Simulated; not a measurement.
This script for a convergence test of the plane-wave cutoff of LaZn, space group Pm-3m with the program, Python API holds a mistake.

Script `ecut_lazn.py`:
```python
'''Cutoff test for LaZn.'''

import dft as az
from tabulate import tabulate

system = (
    az.Lattice.cubic(3.75)
    .space_group(221)
    .atom('La', (0.5, 0.5, 0.5))
    .atom('Zn', (0.0, 0.0, 0.0))
)

job = (
    system.calculation()
    .functional('lda')
    .kpoints(7)
    .occupations(az.OccupationsMethod.METHFESSEL_PAXTON, width=0.15)
    .scf(conv_thr=100)
    .forces()
    .stress()
)

rows = []
for value in [250, 325, 400, 475]:
    r = job.basis(value).run().report
    rows.append((value, r['free_energy_ev'] / len(r['lattice']['sites']), r['n_iterations'], sum(r['stress_gpa'][i][i] for i in range(3)) / 3, max(abs(f) for row in r['forces_ev_ang'] for f in row), r['n_pw']))

print(tabulate(rows, headers=['cutoff (eV)', 'F/atom (eV)', 'iterations', 'P (GPa)', 'max force (eV/A)', 'plane waves'], floatfmt='.4f', tablefmt='simple'))

# differences from the last row
for row in rows[:-1]:
    shift = 1000 * (row[1] - rows[-1][1])
    print(f'{row[0]}: {shift:+.2f} meV/atom' + ('  (within 5 meV)' if abs(shift) < 5 else ''))
```

```console
$ python ecut_lazn.py
Traceback (most recent call last):
  File "ecut_lazn.py", line 18, in <module>
    .scf(conv_thr=100)
     ~~~^^^^^^^^^^^^^^
TypeError: ScfStep.scf() got an unexpected keyword argument 'conv_thr'
$ echo $?
1
```

Why does it end like this?

The fault: the step has no keyword conv_thr; its name for that setting is tolerance, and without it the default holds. Mended:

The script, `ecut_lazn.py`:
```python
'''Cutoff test for LaZn.'''

import dft as az
from tabulate import tabulate

system = (
    az.Lattice.cubic(3.75)
    .space_group(221)
    .atom('La', (0.5, 0.5, 0.5))
    .atom('Zn', (0.0, 0.0, 0.0))
)

job = (
    system.calculation()
    .functional('lda')
    .kpoints(7)
    .occupations(az.OccupationsMethod.METHFESSEL_PAXTON, width=0.15)
    .forces()
    .stress()
)

rows = []
for value in [250, 325, 400, 475]:
    r = job.basis(value).run().report
    rows.append((value, r['free_energy_ev'] / len(r['lattice']['sites']), r['n_iterations'], sum(r['stress_gpa'][i][i] for i in range(3)) / 3, max(abs(f) for row in r['forces_ev_ang'] for f in row), r['n_pw']))

print(tabulate(rows, headers=['cutoff (eV)', 'F/atom (eV)', 'iterations', 'P (GPa)', 'max force (eV/A)', 'plane waves'], floatfmt='.4f', tablefmt='simple'))

# differences from the last row
for row in rows[:-1]:
    shift = 1000 * (row[1] - rows[-1][1])
    print(f'{row[0]}: {shift:+.2f} meV/atom' + ('  (within 5 meV)' if abs(shift) < 5 else ''))
```

After the fix:

Running `python ecut_lazn.py` prints:
```text
DeckWarning: basis.ecutwfc = 250 eV is below the records' recommended 420 eV, and the density's cutoff is lower with it unless basis.ecutrho_ratio is high enough to keep the records' density cutoff: compare with a run at a higher cutoff
DeckWarning: basis.ecutwfc = 325 eV is below the records' recommended 420 eV, and the density's cutoff is lower with it unless basis.ecutrho_ratio is high enough to keep the records' density cutoff: compare with a run at a higher cutoff
DeckWarning: basis.ecutwfc = 400 eV is below the records' recommended 420 eV, and the density's cutoff is lower with it unless basis.ecutrho_ratio is high enough to keep the records' density cutoff: compare with a run at a higher cutoff
  cutoff (eV)    F/atom (eV)    iterations    P (GPa)    max force (eV/A)    plane waves
-------------  -------------  ------------  ---------  ------------------  -------------
          250     -4660.7398             7    -3.8284              0.0000            461
          325     -4661.4129             7    -3.9990              0.0000            739
          400     -4661.4369             7    -4.0056              0.0000            949
          475     -4661.4374             7    -4.0108              0.0000           1237
250: +697.54 meV/atom
325: +24.41 meV/atom
400: +0.43 meV/atom  (within 5 meV)
```
(Warnings from the package without file and line.)

Reading the output:
- For a metal this k-point mesh is coarse: on a finer one energies can move by several to tens of meV an atom and pressures by half a GPa or more, differences at one mesh by less.
- Forces vanish by symmetry here and test nothing.
- Pressure is positive in compression.
- The starting cell is as deposited in a crystallographic database; the results hold for this polymorph, which needn't be the stable one.
- Shifts are counted from the last row, which is itself no proven limit.
- Cost: of the order of 2.2 core-seconds.

(Lines on the test bed's own set-up are left out of the output.)
